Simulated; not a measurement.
AlAs:

```xyz
2
Lattice="0.0000 2.8304 2.8304 2.8304 0.0000 2.8304 2.8304 2.8304 0.0000" Properties=species:S:1:pos:R:3 pbc="T T T"
As    4.2456    4.2456    4.2456
Al    0.0000    0.0000    0.0000
```

| Item | Value |
| --- | --- |
| Program | unnamed code |
| Task | relaxation of cell and atoms |
| Functional | revPBE |
| Potentials or basis | built-in PAW |
| Cutoff | 420 eV (not typed: the program's choice for these potentials) |
| k mesh | 8 × 8 × 8 |
| Occupations | fermi-dirac, width 0.05 eV |
| Spin | no spin polarisation |

At the start: volume 22.67 Å³/atom.

Problem. Where does the relaxation end?

Solution. It ends after 6 steps and the volume is 23.89 Å³/atom (+5.4 %); space group F-43m (No. 216, to 0.05 Å).

Step by step:
```
step  energy change (eV)  largest force (eV/Å)  volume (Å³)
   1              0.0000                0.0000        45.35
   2             -0.0264                0.0000        47.42
   3             -0.0269                0.0000        47.75
   4             -0.0274                0.0000        47.75
   5             -0.0274                0.0000        47.79
   6             -0.0274                0.0000        47.79
```

Final structure:
```xyz
2
Lattice="0.0000 2.8802 2.8802 2.8802 0.0000 2.8802 2.8802 2.8802 0.0000" Properties=species:S:1:pos:R:3 pbc="T T T"
As    4.3203    4.3203    4.3203
Al    0.0000    0.0000    0.0000
```

Caveat: the plane-wave basis is chosen anew once the cell has moved, so the energies of steps on either side of that aren't comparable; the PAW data sets come from PBE, with cores solved anew for the run's functional, which leaves a small shift of forces and pressure.

Time and hardware: the revPBE cell relaxation behind this (2 atoms in its input) took 15 s of wall time on 2 threads of Intel Xeon at 2.5 GHz (Skylake/Cascade Lake), with a peak memory of 0.35 GiB. Launch command: `dft run input.yaml --threads 2 --pin off --max-ram 5632MiB --backend cpu --events-out ev --progress --plain --runs-dir out`. The host was shared, and the program was a development build.
